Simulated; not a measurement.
The geometry is COD entry 1010284, unchecked; take it as a test cell. It is an old determination, and later ones may differ.

Input and log of a run on NaHF2: DFT, PBE, all-electron LAPW, scalar-relativistic.

Command: `dft run input.yaml --threads 1 --pin off --max-ram 4096MiB --backend cpu --events-out ev --progress --plain --runs-dir out` The run took 74 s on 1 thread of Intel(R) Xeon(R) CPU @ 2.60GHz (Ice Lake), on a shared host, peak memory 0.93 GiB.

```yaml
crystal:
  lattice:
    - [1.7284452171, 0.9979183114, 4.6388706988]
    - [-1.7284452171, 0.9979183114, 4.6388706988]
    - [0.0, -1.9958366228, 4.6388706988]
  atoms:
    - { symbol: Na, position: [0.0, 0.0, 0.0] }
    - { symbol: H, position: [0.5, 0.5, 0.5] }
    - { symbol: F, position: [0.41, 0.41, 0.41] }
    - { symbol: F, position: [0.59, 0.59, 0.59] }
kpoints:
  mp_grid: { grid: [10, 10, 10] }
  band_path:
    path:
      - [0.0, 0.0, 0.0]
      - [0.5, 0.5, 0.5]
      - [0.8024819821, 0.1975180179, 0.5]
      - [0.5, -0.1975180179, 0.1975180179]
      - [0.5, 0.0, 0.0]
      - [0.0, 0.0, 0.0]
      - [0.3487590089, -0.3487590089, 0.0]
      - [0.6512409911, 0.0, 0.3487590089]
      - [0.5, 0.0, 0.5]
    npoints: 14
scf:
  occupations: { method: fermi_dirac, width: 0.02 }
hamiltonian:
  xc: pbe
  pseudopotentials: { kind: all_electron, lapw: { basis_error: 0.001 } }
output:
  forces: true
  stress: true
  eigenvalues: true
  fatbands: true
  populations: true
  dos: { projected: true, de: 0.2, e_range: [-14, 8] }
```

What the program printed:

```
Na: projections on atomic orbitals take those of the free atom 1s2 2s2 2p6 3s1, of charge +0.00 (hamiltonian.pseudopotentials.projection_atoms)
H: projections on atomic orbitals take those of the free atom 1s1, of charge +0.00 (hamiltonian.pseudopotentials.projection_atoms)
F: projections on atomic orbitals take those of the free atom 1s2 2s2 2p5, of charge +0.00 (hamiltonian.pseudopotentials.projection_atoms)
LAPW: plane waves up to 11.968 Å⁻¹, error target 1.0e-3 eV per atom; small_component_spin mean_spin; H in spheres of 0.444 Å, 1 of its electrons in bands, Dirac shells []; F in spheres of 0.808 Å, 9 of its electrons in bands, Dirac shells []; Na in spheres of 0.836 Å, 9 of its electrons in bands, Dirac shells []
Engine: dft
Pseudopotentials: kind: all_electron
Pseudopotential: Na, LAPW, valence charge 9, Koelling and Harmon's equation, gaussian nucleus
Pseudopotential: H, LAPW, valence charge 1, Koelling and Harmon's equation, gaussian nucleus
Pseudopotential: F, LAPW, valence charge 9, Koelling and Harmon's equation, gaussian nucleus
Functional definition: PBE
  parameter kappa = 0.804
  parameter beta = 0.06672455060314922
  exchange = pbe_x(kappa = kappa, mu = beta*pi^2/3)
  correlation = pbe_c(beta = beta)
Crystal: 4 atoms, lattice volume = 48.008 Å³
Basis set: ecut = 545.7395683600918 eV, 1421 PW (Γ), FFT grids on a1−a3, a2−a3, a3, exchange–correlation at level 2
Bands: 18, of which v1, the nominal top of the filled ones, is band 14 counted from 1 (13 counted from 0)
Symmetry: 12 space group operations
Space group: R-3m (ITA 166), of the structure as read, at distance tolerance 3.6e-5 Å
k-points: 116 of 1000
Non-local potential: Na, projectors of the file, none
Non-local potential: H, projectors of the file, none
Non-local potential: F, projectors of the file, none
Initial density: superposition of atomic densities (chi_scale 0.1, normalization cell, long waves kept (reshape's long-wave potential 0.09 eV rms))
Initial wavefunctions: plane waves of lowest kinetic energy (no species holds an atomic orbital)
Functional: x = pbe(κ = 0.804, μ = 0.2195149727645171), c = pbe(β = 0.06672455060314922)
iter 1 solved again at ethr=1.00e-2 eV; its pass at ethr=1.00e-1 eV (dr2=2.80e0 eV) is discarded
SCF iter   1: F=—  HF=-9878.020934 eV  |F-HF|=—  |Δ(HF+E_count)|=         —  Δρ=7.12e-2  dr2=2.80e0  ethr=1.00e-2  ⟨swp⟩=2.0  Hψ=13685  notcnv=0
preconditioner: auto → none  [insulator: Δε(μ)=8.482 eV  Ē_g=22.775 eV  σ=0.020 eV  W_gap=1.00  n_scr=14 (ndim 8)  ℏωp=25.1 eV  f_vac=0.105  D(μ)=0.00/eV (n_scr^D=0)  ε∞_Penn≈2.2]
iter 2 solved again at ethr=3.35e-4 eV; its pass at ethr=9.99e-3 eV (dr2=9.37e-2 eV) is discarded
SCF iter   2: F=—  HF=-9876.885159 eV  |F-HF|=—  |Δ(HF+E_count)|=    1.14e0  Δρ=2.15e-2  dr2=9.39e-2  ethr=3.35e-4  ⟨swp⟩=2.0  Hψ=11712  notcnv=0  defer=2
SCF iter   3: F=—  HF=-9876.689189 eV  |F-HF|=—  |Δ(HF+E_count)|=   1.96e-1  Δρ=9.76e-3  dr2=5.68e-2  ethr=3.35e-4  ⟨swp⟩=3.0  Hψ=7422  notcnv=0
SCF iter   4: F=—  HF=-9876.691711 eV  |F-HF|=—  |Δ(HF+E_count)|=         —  Δρ=1.04e-3  dr2=2.76e-4  ethr=2.03e-4  ⟨swp⟩=3.0  Hψ=6732  notcnv=0
the basis was enlarged: its passes take 76.9 KiB over the memory plan, 1 of 1 planned eigensolver slots
SCF iter   5: F=—  HF=-9876.691829 eV  |F-HF|=—  |Δ(HF+E_count)|=   1.18e-4  Δρ=3.47e-4  dr2=2.71e-5  ethr=9.86e-7  ⟨swp⟩=3.0  Hψ=6955  notcnv=0
SCF iter   6: F=—  HF=-9876.691857 eV  |F-HF|=—  |Δ(HF+E_count)|=   2.76e-5  Δρ=8.66e-5  dr2=4.46e-6  ethr=9.67e-8  ⟨swp⟩=3.0  Hψ=6767  notcnv=0
SCF iter   7: F=—  HF=-9876.691855 eV  |F-HF|=—  |Δ(HF+E_count)|=   1.69e-6  Δρ=2.98e-5  dr2=5.47e-7  ethr=1.59e-8  ⟨swp⟩=2.0  Hψ=5800  notcnv=0
SCF iter   8: F=-9876.691855 eV  HF=-9876.691855 eV  |F-HF|=2.14e-9  |Δ(HF+E_count)|=   2.04e-7  Δρ=1.33e-6  dr2=7.08e-10  ethr=1.95e-9  ⟨swp⟩=3.0  Hψ=6256  notcnv=0
SCF 1 converged in 8 iterations: F = -9876.691855 eV  dr2 = 7.08e-10
NSCF: frozen V_eff on 113 k-points
SCF converged after 8 iterations
Free energy (F): -9876.691855 eV
Harris-Foulkes:  -9876.691855 eV  (|F-HF|=2.14e-9)
Internal energy: -9876.691855 eV  (E = F + TS)
E sigma→0 (E₀):  -9876.691855 eV
Fermi energy:    1.501842 eV
--- Per-component energies (eV) ---
  E_band       = -2950.333893
  E_kinetic    = 9872.247582
  E_xc         = -967.950399
  E_electrostatic = -18780.989038  (all electrons and nuclei)
  E_smearing   = -0.000000  (= −TS)
  E_closure    = 0.000000  (closes the sum)
  E_atoms      = -9859.622710  (free atoms, spherical and without spin; not in F)
  Σ components = -9876.691855   (vs F -9876.691855, Δ=0.00e0)
  Basis errors (estimates in eV, not in F): energy 5.3e-4 per atom: plane waves 4.9e-4 (3.0e-4 summed), levels above the bands 1.4e-252, relativity 9.6e-8, radial functions 3.5e-5, core shells 2.1e-7; eigenvalues (radial functions only) 2.5e-4; not estimated: angular momenta, meshes, grids; target (lapw.basis_error) 1.0e-3; muffin-tin radii H 0.444 Å, F 0.808 Å, Na 0.836 Å
--- Forces (eV/Å), atoms counted from 1 ---
  atom   1  Na     0.00000000     0.00000000     0.00000000
  atom   2  H      0.00000000     0.00000000     0.00000000
  atom   3  F      0.00000000     0.00000000     2.34530912
  atom   4  F     -0.00000000    -0.00000000    -2.34530912
  max |Σ_I F_I| component: 6.94e-18 eV/Å
--- Stress (GPa, compression-positive) ---
        3.206531      -0.000000      -0.000000
        0.000000       3.206531      -0.000000
       -0.000000      -0.000000     -13.542892
  P = ⅓ Tr σ = -2.3766 GPa (-23.766 kbar)
--- Band table (eV; the first three rows and the last of 116) ---
  k-point 0: bands = ["-652.8966", "-652.8966", "-48.1424", "-21.8671", "-21.2508", "-20.0353", "-20.0353", "-19.8373", "-6.2390", "-2.1792", "-2.1792", "-2.1621", "-2.1621", "-2.1370", "4.8126", "11.3672", "12.3917", "13.7462"]
  k-point 1: bands = ["-652.8966", "-652.8966", "-48.1419", "-21.8748", "-21.2345", "-20.0373", "-20.0202", "-19.8562", "-6.2029", "-2.3620", "-2.2235", "-2.1880", "-2.1769", "-2.0656", "5.0693", "11.4899", "12.4439", "13.6298"]
  k-point 2: bands = ["-652.8966", "-652.8966", "-48.1406", "-21.8940", "-21.1895", "-20.0423", "-19.9866", "-19.9024", "-6.1068", "-2.6858", "-2.3347", "-2.2174", "-2.2089", "-2.0558", "5.7566", "11.7816", "12.4206", "13.4652"]
  k-point 115: bands = ["-652.8966", "-652.8966", "-48.1424", "-21.8231", "-21.2446", "-20.0353", "-20.0353", "-19.9231", "-5.6045", "-3.1146", "-2.4613", "-2.4613", "-1.8640", "-1.8640", "6.5716", "8.2994", "11.8703", "17.6470"]
--- Löwdin populations: 4 sites ---
  site symbol       q [e]
     0     Na     10.1981
     1      H      0.5791
     2      F      9.5745
     3      F      9.5745
  spilling = 0.002462 (of n_electrons = 30.000000)
```
